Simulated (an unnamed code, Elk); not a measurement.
## K2S: eigenvalues along the path

```
CELL_PARAMETERS angstrom
0.00000 3.69550 3.69550
3.69550 0.00000 3.69550
3.69550 3.69550 0.00000
ATOMIC_POSITIONS crystal
K 0.25000 0.25000 0.25000
K 0.75000 0.75000 0.75000
S 0.00000 0.00000 0.00000
```

Atom numbers follow the list: K1, K2, S3.

The cell is COD entry 1011375, as deposited and not checked against the literature; nothing was relaxed.

Method: Elk 11.2.3 with local patches, DFT, PBE, all-electron APW+lo, Dirac cores, scalar-relativistic bands with second-variational spin-orbit coupling.

Settings: a Γ-centred 7×7×7 k mesh, Fermi–Dirac smearing of 0.0272 eV, R·Kmax = 8 on the mean sphere radius, lmax = 10, no spin polarisation; local orbitals for empty d or f shells were added to the species files; the unnamed code's LAPW agrees with Elk's plain run of this crystal within 0.15 eV in the gap (where the two part, Elk's levels and gaps are left out); second-variational spin–orbit splittings of p shells run somewhat low.

Path points, in fractions of the reciprocal vectors: Γ (0.000, 0.000, 0.000), X (0.500, 0.000, 0.500), U (0.625, 0.250, 0.625), K (0.375, 0.375, 0.750), L (0.500, 0.500, 0.500), W (0.500, 0.250, 0.750). Levels in eV from the valence-band top, one of each degenerate spinor pair; bands 5 to 47, counted from the lowest band of the run. The gap is 2.38 eV, indirect from X (0.5, 0, 0.5) to Γ.

```
# k(1/Å) point b5 b7 b9 b11 b13 b15 b17 b19 b21 b23 b25 b27 b29 b31 b33 b35 b37 b39 b41 b43 b45 b47
0.000 Γ -12.99 -12.75 -12.73 -12.73 -12.49 -12.49 -9.64 -0.26 -0.20 -0.20 2.38 5.45 5.45 7.45 7.48 7.48 8.36 8.41 8.41 10.05 10.05 10.05
0.170 - -12.98 -12.77 -12.74 -12.71 -12.52 -12.48 -9.61 -0.33 -0.21 -0.18 2.67 5.39 5.53 7.37 7.44 7.45 7.92 8.44 8.48 9.97 9.97 9.98
0.340 - -12.98 -12.83 -12.75 -12.66 -12.57 -12.47 -9.54 -0.52 -0.16 -0.13 3.34 5.11 5.76 6.98 7.41 7.41 7.46 8.51 8.54 9.90 9.91 9.99
0.510 - -12.98 -12.93 -12.77 -12.59 -12.58 -12.46 -9.46 -0.67 -0.10 -0.06 3.83 5.10 6.09 6.09 7.44 7.44 7.84 8.39 8.41 10.09 10.13 10.14
0.680 - -13.02 -12.99 -12.79 -12.59 -12.50 -12.45 -9.41 -0.75 -0.05 -0.02 3.64 5.50 5.94 6.44 7.53 7.53 8.01 8.17 8.18 10.19 10.38 10.56
0.850 X -13.06 -13.00 -12.79 -12.59 -12.48 -12.45 -9.39 -0.77 -0.03 0.00 3.51 5.29 6.61 6.61 7.59 7.60 7.77 8.06 8.06 10.06 10.23 10.81
0.950 - -13.06 -12.99 -12.79 -12.60 -12.48 -12.45 -9.39 -0.74 -0.05 -0.01 3.53 5.32 6.55 6.62 7.44 7.60 7.78 8.09 8.19 10.10 10.26 10.56
1.050 - -13.05 -12.98 -12.78 -12.61 -12.48 -12.47 -9.39 -0.67 -0.12 -0.02 3.61 5.38 6.42 6.67 7.10 7.61 7.82 8.17 8.49 9.77 10.20 10.36
1.151 U -13.04 -12.96 -12.76 -12.63 -12.50 -12.48 -9.39 -0.57 -0.22 -0.03 3.73 5.45 6.31 6.70 6.75 7.55 7.90 8.31 8.88 9.31 9.83 10.07
1.281 - -13.03 -12.96 -12.74 -12.65 -12.50 -12.49 -9.39 -0.51 -0.29 -0.04 3.78 5.54 6.08 6.55 6.98 7.46 7.93 8.37 9.05 9.15 9.54 10.14
1.411 - -13.03 -12.96 -12.71 -12.69 -12.50 -12.49 -9.39 -0.44 -0.35 -0.04 3.81 5.70 5.83 6.49 7.25 7.30 7.94 8.39 9.09 9.20 9.31 10.22
1.541 - -13.03 -12.96 -12.74 -12.65 -12.50 -12.49 -9.39 -0.51 -0.29 -0.04 3.78 5.54 6.08 6.55 6.98 7.46 7.93 8.37 9.05 9.15 9.54 10.14
1.671 K -13.04 -12.96 -12.76 -12.63 -12.50 -12.48 -9.39 -0.57 -0.22 -0.03 3.73 5.45 6.31 6.70 6.75 7.55 7.90 8.31 8.88 9.31 9.83 10.07
1.852 - -13.01 -12.92 -12.72 -12.67 -12.56 -12.49 -9.41 -0.43 -0.36 -0.06 4.01 5.44 6.09 6.31 6.99 7.18 8.19 8.47 8.65 9.18 9.61 9.62
2.032 - -12.98 -12.87 -12.71 -12.65 -12.62 -12.50 -9.46 -0.53 -0.21 -0.10 4.04 5.32 5.68 6.66 6.84 7.34 7.83 8.46 8.58 9.07 9.37 10.14
2.212 - -12.97 -12.81 -12.73 -12.68 -12.57 -12.50 -9.53 -0.49 -0.19 -0.14 3.42 5.48 5.49 6.79 7.34 7.51 7.78 8.04 8.49 9.51 9.63 10.22
2.393 - -12.98 -12.77 -12.73 -12.72 -12.51 -12.49 -9.61 -0.33 -0.21 -0.18 2.70 5.45 5.50 7.17 7.45 7.63 8.09 8.20 8.45 9.88 9.94 10.05
2.573 Γ -12.99 -12.75 -12.73 -12.73 -12.49 -12.49 -9.64 -0.26 -0.20 -0.20 2.38 5.45 5.45 7.45 7.48 7.48 8.36 8.41 8.41 10.05 10.05 10.05
2.720 - -12.98 -12.76 -12.73 -12.73 -12.50 -12.49 -9.61 -0.31 -0.22 -0.18 2.60 5.47 5.47 7.22 7.52 7.54 8.22 8.31 8.34 9.95 9.95 10.04
2.867 - -12.97 -12.79 -12.72 -12.71 -12.54 -12.51 -9.56 -0.44 -0.19 -0.15 3.13 5.52 5.52 6.74 7.64 7.65 7.74 8.16 8.19 9.74 9.74 10.08
3.015 - -12.96 -12.83 -12.70 -12.69 -12.58 -12.54 -9.50 -0.56 -0.15 -0.11 3.75 5.62 5.63 6.16 7.46 7.66 7.67 8.01 8.03 9.61 9.61 9.99
3.162 - -12.93 -12.87 -12.69 -12.65 -12.61 -12.58 -9.45 -0.62 -0.12 -0.08 4.31 5.50 5.74 5.75 7.60 7.61 7.74 7.83 7.85 9.50 9.63 9.63
3.309 L -12.92 -12.89 -12.68 -12.63 -12.62 -12.61 -9.43 -0.64 -0.11 -0.06 4.72 5.03 5.81 5.82 7.58 7.58 7.73 7.74 8.20 8.95 9.67 9.68
3.459 - -12.94 -12.90 -12.70 -12.66 -12.59 -12.57 -9.43 -0.60 -0.14 -0.07 4.48 5.17 5.89 5.95 7.33 7.37 7.96 8.05 8.28 9.10 9.57 9.64
3.610 - -12.99 -12.93 -12.71 -12.68 -12.53 -12.53 -9.41 -0.52 -0.25 -0.06 4.09 5.47 5.97 6.14 7.17 7.30 8.05 8.38 8.53 9.24 9.42 9.78
3.760 - -13.03 -12.96 -12.71 -12.69 -12.50 -12.49 -9.39 -0.44 -0.35 -0.04 3.81 5.70 5.83 6.49 7.25 7.30 7.94 8.39 9.09 9.20 9.31 10.22
3.910 W -13.04 -12.97 -12.71 -12.69 -12.48 -12.48 -9.39 -0.42 -0.38 -0.03 3.71 5.76 5.77 6.73 7.29 7.29 7.85 8.45 9.16 9.17 9.34 10.55
4.052 - -13.05 -12.97 -12.76 -12.64 -12.48 -12.47 -9.39 -0.59 -0.21 -0.03 3.66 5.51 6.09 6.91 6.96 7.53 7.83 8.32 8.71 9.58 9.67 10.61
4.194 - -13.05 -12.99 -12.79 -12.60 -12.48 -12.46 -9.39 -0.72 -0.07 -0.02 3.55 5.34 6.43 6.70 7.33 7.59 7.79 8.13 8.27 10.00 10.30 10.44
4.335 X -13.06 -13.00 -12.79 -12.59 -12.48 -12.45 -9.39 -0.77 -0.03 0.00 3.51 5.29 6.61 6.61 7.59 7.60 7.77 8.06 8.06 10.06 10.23 10.81
```

Wall time of the runs with 3 atoms in the input: unnamed code, 19 s on one thread of Arm Neoverse V2. The hosts were shared with other jobs. The unnamed code was a development build.
